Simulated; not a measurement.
A point defect in Sn

Computed with DFT PBE, scalar-relativistic, plane waves, PAW. Settings: 420 eV cutoff, 3×3×3 k-mesh, Gaussian smearing of 0.10 eV, collinear spin.

Host crystal, relaxed:

```xyz
2
Lattice="0.0000 3.3291 3.3291 3.3291 0.0000 3.3291 3.3291 3.3291 0.0000" Properties=species:S:1:pos:R:3 pbc="T T T"
Sn    0.0000    0.0000    0.0000
Sn    1.6646    1.6646    1.6646
```

Supercell of 32 atoms, rows in host cell vectors: -3 1 1; 1 1 -3; 1 -3 1. Atoms relax at the host's cell, keeping the symmetry that the supercell leaves at the site. The cell is small, so energies carry finite-size errors of tenths of an eV. The host is a metal. Atoms are taken from and returned to the elements' standard states.

The starting moments were lost, and the run ended without a moment.

The defect is a foreign atom on a Sn site at (0.000, 0.000, 0.000) of the host cell.

| charge | E_f at the valence band top (eV) | moment (μB) | largest move (Å) | atoms near the site |
| --- | --- | --- | --- | --- |
| 0 | 1.30 | 0.00 | 0.37 | 4 Sn at 2.51 Å |

Which element is it? Judge by the nearest distance in charge 0 and covalent radii.
A. Ni
B. Ti
C. Ru
D. Mo
E. Sc

A. The nearest neighbour is Sn at 2.51 Å, and the summed covalent radii with Sn are 2.93 Å for Mo, 2.63 Å for Ni, 2.85 Å for Ru, 3.09 Å for Sc, 2.99 Å for Ti, so Ni fits best. Bonds can miss such sums by a tenth of an ångström or more.

Cost: 2 runs of about 44 core-minutes in all, on Arm Neoverse V2 (shared hosts).